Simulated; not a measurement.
NbRu: moving Ru off its site

NbRu, Pm-3m, a = 3.184 Å (as given, not relaxed at this level: -5.5 GPa). The structure is a COD entry; whether it is the stable form wasn't checked. The program: r2SCAN, PAW, 500 eV, Γ-centred 16×16×16 mesh on 2 atoms, Gaussian smearing 0.15 eV; no spin polarisation.

```xyz
2
Lattice="3.1840 0.0000 0.0000 0.0000 3.1840 0.0000 0.0000 0.0000 3.1840" Properties=species:S:1:pos:R:3 pbc="T T T"
Nb    0.0000    0.0000    0.0000
Ru    1.5920    1.5920    1.5920
```

Atom 2 (Ru) moves by x along the unit vector (-0.577, -0.577, -0.577), with its periodic images; all else is held. y is the free energy of the cell over the start, F the force along the path summed over the moved atoms. Symmetry makes y even in x.

```
  x (Å) y (meV) F (eV/Å)
-0.3000        ?         ?
-0.1500     28.5      0.43
 0.0000      0.0      0.00
 0.0750      6.4     -0.18
 0.2250     74.6     -0.83
 0.2625    110.4     -1.09
```

Task: Fit y = c2 x² + c4 x⁴ to the energies of the other rows, give the force constant, and predict energy and force of the missing row.

Result: Least squares on the rows shown. y = 1108.2 x² + 7179.2 x⁴. The force constant is 2 c2 = 2.22 eV/Å², for the cell as given, at -5.5 GPa (for all images moving together, not for a lone atom). With two atoms in a cubic cell this is the optical mode at Γ (in a metal it hangs on mesh and smearing): ω = 521.5 √(2 c2/μ) = 112 cm⁻¹ for μ = 48.41 u. The force −dy/dx at the missing row is 1.44 eV/Å (computed 1.40). At x = -0.3000 the fit asked for gives 157.9 meV. The run gave 156.8 meV, so the fit is 1.1 meV too high, a small miss on the scale of the series.

Time and hardware: 6 of the runs behind this (r2SCAN single point; inputs of 2 atoms) needed 14 to 79 s of wall time each (median 54 s), on one thread of Arm Neoverse V1. Launch command: `dft run input.yaml --threads 1 --pin off --max-ram 2560MiB --backend cpu --events-out ev --progress --plain --runs-dir out`. The hosts were shared, so the times are rough. The program was a development build.
